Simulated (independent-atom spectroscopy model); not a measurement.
X-ray fluorescence of RbNaO

Material: RbNaO, density 3.881 g/cm³ (from a DFT-relaxed cell). Calculated with the Sherman equation for a thick sample under monochromatic light: primary fluorescence only, ideal detector. Only a fixed set of main lines is modelled (Kα, Kβ; from Sc Lℓ, Lη, Lα, Lβ1-4,6,15, Lγ1-3; from Gd Mα and Mβ, which are rough), and Siegbahn partners within 80 eV are merged at their weighted mean. Lines under 1 keV or 0.3 % are left out.

Conditions: 17.479 keV photons, incidence 45°, take-off 45° from the surface.

```
energy (keV)  assignment  relative intensity  depth (μm)
      13.375    Rb Kα1,2               100.0          23
      14.958    Rb Kβ1,3                16.6          25
      15.185      Rb Kβ2                 1.9          25
```

The depth is the 1/e sampling depth of each line in this geometry.

No peak is listed for Na, O: its lines are not excited, lie outside the range or fall under the cut.
